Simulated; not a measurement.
**NaInSe₂: levels along high-symmetry lines**

```
Na In Se
1.0
     1.98600    1.14662    6.96333
    -1.98600    1.14662    6.96333
     0.00000   -2.29324    6.96333
Na In Se
1 1 2
Direct
  0.50000 0.50000 0.50000
  0.00000 0.00000 0.00000
  0.26000 0.26000 0.26000
  0.74000 0.74000 0.74000
```

Atom numbers follow the list: Na1, In2, Se3, Se4.

Conventional cell: a = 3.972 Å, b = 3.972 Å, c = 20.890 Å, α = 90.00°, β = 90.00°, γ = 120.00°. Around Na (atom 1) lie 6 Se at 3.01 Å. In (atom 2) has 6 Se at 2.76 Å as nearest neighbours. Se (atom 3) is surrounded by 3 In at 2.76 Å and 3 Na at 3.01 Å.

The cell is COD entry 1537426, as deposited and not checked against the literature; nothing was relaxed.

Spin–orbit coupling is left out, though it moves levels of the heavy atoms by tenths of an eV or more.

Method: DFT, PBE, all-electron LAPW, scalar-relativistic.

Settings: a Γ-centred 9×9×9 k mesh, Fermi–Dirac smearing of 0.01 eV, basis error target 0.5 meV/atom, no spin polarisation.

Points in fractions of the reciprocal vectors of this cell: Γ (0, 0, 0), T (0.5, 0.5, 0.5), H2 (0.815, 0.185, 0.5), H0 (0.5, -0.185, 0.185), L (0.5, 0, 0), S0 (0.342, -0.342, 0), S2 (0.658, 0, 0.342), F (0.5, 0, 0.5). The path joins them by straight lines in the order Γ–T–H2–H0–L–Γ–S0–S2–F; legs that retrace an earlier one aren't tabulated. Energies are in eV from the top of the valence band.

Is there a gap?

1.11 eV.

List the levels between -8 and 6 eV at the symmetry points.


Γ: -4.77, -0.47, -0.34 (×2), -0.15 (×2), 1.19, 3.42, 5.52 (×2)
T: -4.20, -1.95, -0.42 (×2), -0.07 (×2), 2.56, 3.46, 5.58 (×2)
H2: -5.35, -3.32, -3.09, -2.58, -0.91, -0.85, 2.41, 4.65, 5.92
H0: -5.35, -3.32, -3.09, -2.58, -0.91, -0.85, 2.41, 4.65, 5.92
L: -5.35, -3.72, -2.16, -1.82, -1.18, -0.38, 1.78, 4.27, 5.89
S0: -5.35, -3.22, -3.19, -2.62, -0.93, -0.86, 2.43, 4.98, 5.52
S2: -5.35, -3.22, -3.19, -2.62, -0.93, -0.86, 2.43, 4.98, 5.52
F: -5.46, -3.88, -1.88, -1.86, -0.44, -0.25, 1.11, 3.71, 4.95, 5.69

Kohn–Sham gaps of semilocal functionals usually fall short of measured ones.

The run behind this (4 atoms in its input) needed 85 s of wall time on one thread (processor not recorded). The program was a development build.
